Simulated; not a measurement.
# LuAs: convergence with smearing width

The system is LuAs.

```
Lu As
1.0
     0.00000    2.83819    2.83819
     2.83819    0.00000    2.83819
     2.83819    2.83819    0.00000
Lu As
1 1
Cartesian
  2.8382 2.8382 2.8382
  0.0000 0.0000 0.0000
```

The cell is a database's computed one.

| Property | Result |
| --- | --- |
| Program | unnamed code |
| Task | convergence study |
| Functional | PBE |
| Potentials or basis | built-in PAW |
| Cutoff | 420 eV (not typed: the program's choice for these potentials) |
| k mesh | 7 × 7 × 7 |
| Occupations | gaussian, width 0.3 eV |
| Spin | no spin polarisation |

These are the settings of the first run; the series varies smearing width, with any setting tied to it.

Hardware: 2 threads of Arm Neoverse V1, with other jobs on the host.

```tsv
smearing width	energy less the tightest run, at zero smearing (meV/atom)	pressure (GPa)	SCF cycles	CPU time (s)	peak memory (GiB)
0.3 eV	-0.52	0.88	6	1.6	0.31
0.2 eV	-0.54	0.91	6	1.6	0.31
0.15 eV	-0.51	0.92	6	1.6	0.31
0.1 eV	-0.37	0.92	6	1.6	0.31
0.05 eV	-0.18	0.92	6	1.6	0.31
0.025 eV	-0.08	0.92	6	1.7	0.31
0.01 eV	-0.02	0.92	6	1.7	0.31
0.005 eV	0.00	0.92	6	1.7	0.31
```

Against the tightest run, the energy stays within 1 meV/atom from 0.3 eV on; the pressure stays within 0.1 GPa from 0.3 eV on. Narrower smearing needs a denser k mesh, so at a fixed mesh the narrowest width isn't the most accurate. The tightest run that finished is the yardstick and may itself not be fully converged.

The run has no spin-orbit coupling, so splittings on Lu are missing.
